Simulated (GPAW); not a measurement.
Crystal: Be.

```xyz
2
Lattice="2.2853 0.0000 0.0000 -1.1426 1.9791 0.0000 0.0000 0.0000 3.5842" Properties=species:S:1:pos:R:3 pbc="T T T"
Be    1.1427    0.6597    2.6882
Be    0.0000    1.3194    0.8961
```

| Quantity | Value |
| --- | --- |
| Program | GPAW 26.7.0 |
| Task | relaxation of cell and atoms |
| Functional | PBE |
| Dispersion | D3 |
| Potentials or basis | GPAW PAW data sets (gpaw-data 1.2.1) |
| Cutoff | 800 eV |
| Basis | pw |
| k mesh | 11 × 11 × 6 |
| Occupations | fermi-dirac, width 0.05 eV |
| Spin | no spin polarisation |

At the start: pressure -6.4 GPa; volume 8.11 Å³/atom.

Problem. How do energy, volume and symmetry change on relaxing?

Solution. Over 3 steps the energy falls by 9.1 meV/atom and the volume is 7.66 Å³/atom (-5.5 %); space group P6_3/mmc (No. 194, to 0.05 Å).

Step by step:
```tsv
step	energy change (eV)	largest force (eV/Å)	pressure (GPa)	volume (Å³)
1	0.0000	0.0000	-6.36	16.21
2	-0.0042	0.0000	-5.62	16.10
3	-0.0181	0.0000	0.29	15.32
```

Final structure:
```
Be
1.0
     2.23907    0.00000    0.00000
    -1.11953    1.93909    0.00000
     0.00000    0.00000    3.52792
Be
2
Direct
  0.66667 0.33333 0.75000
  0.33333 0.66667 0.25000
```

Caveat: the real-space grid changes only in steps as the cell moves; pairwise dispersion overbinds metals, which lowers pressure and volume.

Run time: a run of the PBE+D3 cell relaxation behind this (2 atoms in its input) took 21 s of wall time on one thread of Arm Neoverse V1. The host was shared with other jobs.
